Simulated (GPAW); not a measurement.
Runs of GPAW 26.7.0 on Al2Pt. It takes space group Fm-3m (No. 225, cubic). The conventional cell has a = 5.910 Å, b = 5.910 Å, c = 5.910 Å, α = 90.00°, β = 90.00°, γ = 90.00°. Pt (site symmetry m-3m) is surrounded by 8 Al at 2.56 Å. Al (site symmetry -43m) has 4 Pt at 2.56 Å as nearest neighbours. 

| task | level | potentials or basis | cell | k mesh | cutoff (eV) | maxiter | optimizer | fmax | max steps | convergence | gap on the mesh (eV) | pressure (GPa) | V0 of scaled cells (Å³/atom) | relaxed volume (Å³/atom) | B0 (GPa) |
| --- | --- | --- | --- | --- | --- | --- | --- | --- | --- | --- | --- | --- | --- | --- | --- |
| relaxation of cell and atoms | PBEsol | PAW data sets generated in the run's folder for this functional, pw | relaxed | 8 × 8 × 8 | 600 | 150 | BFGS | 0.02 eV/Å | 60 | density=1e-05 forces=0.0001 | none | 0.0 | - | 17.14 | - |
| single point | PBE | GPAW PAW data sets (gpaw-data 1.2.1), pw | as given | 6 × 6 × 6 | 450 | 120 | - | - | - | default | none | 2.6 | - | - | - |
| equation of state | PBEsol | PAW data sets generated in the run's folder for this functional, pw | as given | 8 × 8 × 8 | 600 | 150 | - | - | - | - | - | - | 17.14 | - | 138 |
| equation of state | LDA | the program's PAW data sets (release 1.2.1) made for this functional, pw | as given | 8 × 8 × 8 | 600 | 150 | - | - | - | - | - | - | (a) | - | 145 |
| band structure | PBEsol | PAW data sets generated in the run's folder for this functional, pw | as given | 8 × 8 × 8 | 600 | 150 | - | - | - | - | - | (c) | - | - | - |
| band structure | LDA | the program's PAW data sets (release 1.2.1) made for this functional, pw | as given | 8 × 8 × 8 | 600 | 150 | - | - | - | - | - | (b) | - | - | - |
| relaxation of cell and atoms | PBEsol+D3 | PAW data sets generated in the run's folder for this functional, pw | relaxed | 8 × 8 × 8 | 600 | 150 | BFGS | 0.02 eV/Å | 60 | density=1e-05 forces=0.0001 | none | 0.1 | - | 16.68 | - |
| phonons | PBE | GPAW PAW data sets (gpaw-data 1.2.1), pw | relaxed | 6 × 6 × 6 | 510 | 150 | - | - | - | density=1e-06 eigenstates=1e-09 | none | 0.0 | - | - | - |

Alike in all rows: no spin polarisation; smearing fermi-dirac 0.05 eV.

**Question.** Estimate the missing entries.

**Answer.** (a) 16.76; (b) -3.6; (c) -0.5.

Caveats: the real-space grid changes only in steps as the cell moves (some runs); the cutoff is short for stress and forces, so pressures can be off by a GPa or more (some runs); pairwise dispersion overbinds metals, which lowers pressure and volume (some runs).

A k mesh can miss the band edges, and the runs leave out spin-orbit coupling on Pt.

A gap of «none» marks a metal or a gap under the smearing width.

Not every run made on this cell is shown here.

Timing: 8 timed runs behind this took 13 s to 2.6 min of wall time each (median 55 s), on one thread of various AMD EPYC, Arm Neoverse and Intel Xeon processors. Among them: PBE single point (3 atoms), 13 s; LDA band structure (3 atoms), 45 s; PBEsol cell relaxation (3 atoms), 53 s; PBEsol+D3 cell relaxation (3 atoms), 57 s; LDA equation of state (3 atoms), 2.6 min; PBE phonon run, 2.6 min. The times give a sense of scale, and aren't a controlled comparison. The hosts were shared with other jobs.
